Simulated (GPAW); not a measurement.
## EuH3Pd in GPAW: convergence with density grid spacing (A)

Input of the first run (density grid spacing (A) 0.2); the others differ in this setting and in those tied to it:

File run.py:

```python
from ase.dft.bandgap import bandgap
from ase.io import read, write
from ase.units import GPa
from gpaw import GPAW, PW

atoms = read('POSCAR')
atoms.set_initial_magnetic_moments([7.0, 0.0, 0.0, 0.0, 0.0])

calc = GPAW(mode=PW(800),
            h=0.2,
            xc='PBE',
            kpts={'size': (5, 5, 5), 'gamma': True},
            occupations={'name': 'fermi-dirac', 'width': 0.05},
            nbands=37,
            convergence={'density': 1e-05, 'energy': 1e-05},
            maxiter=100,
            txt='gpaw.txt')
atoms.calc = calc
energy = atoms.get_potential_energy()
forces = atoms.get_forces()
stress = atoms.get_stress()
calc.write('gs.gpw')
write('result.traj', atoms)
print(f'Energy: {energy:.6f} eV')
print('Forces (eV/A):')
print(forces.round(4))
print('Stress (GPa):', (stress / GPa).round(3))
print('Moments:', calc.get_magnetic_moments().round(3))
print('Fermi level:', round(calc.get_fermi_level(), 4), 'eV')
print(f'Gap: {bandgap(calc)[0]:.4f} eV, direct: {bandgap(calc, direct=True)[0]:.4f} eV')
```

POSCAR

```
EuH3Pd
1.0
    3.8001000000      0.0000000000      0.0000000000
    0.0000000000      3.8001000000      0.0000000000
    0.0000000000      0.0000000000      3.8001000000
Eu Pd H
1 1 3
Direct
    0.5000000000      0.5000000000      0.5000000000
    0.0000000000      0.0000000000      0.0000000000
    0.0000000000      0.0000000000      0.5000000000
    0.0000000000      0.5000000000      0.0000000000
    0.5000000000      0.0000000000      0.0000000000
```

Potentials or basis: GPAW PAW data sets (gpaw-data 1.2.1), pw.

Run with:

```bash
$ OMP_NUM_THREADS=1 python run.py
```

Hardware: 1 thread of Arm Neoverse V1 (shared host).

| density grid spacing (A) | energy less the tightest run, at zero smearing (meV/atom) | SCF cycles | CPU time (s) | peak memory (GiB) |
| --- | --- | --- | --- | --- |
| 0.24 | refused | - | - | - |
| 0.2 | 0.02 | 15 | 42 | 0.21 |
| 0.17 | -0.03 | 15 | 56 | 0.23 |
| 0.15 | -0.02 | 15 | 69 | 0.24 |
| 0.13 | -0.01 | 15 | 84 | 0.27 |
| 0.11 | -0.01 | 15 | 120 | 0.32 |
| 0.09 | 0.00 | 15 | 210 | 0.49 |

Against the tightest run, the energy stays within 1 meV/atom from 0.2 on. The tightest run that finished is the yardstick and may itself not be fully converged.

Caveat, for the tightest run too: one-centre terms of the f shell are cut off; spin-orbit coupling is left out, which moves the levels of the heavy elements; without U or exact exchange the f levels are misplaced, which can close gaps and shift moments and volumes. The state reached can hang on the start; a lower one may exist.
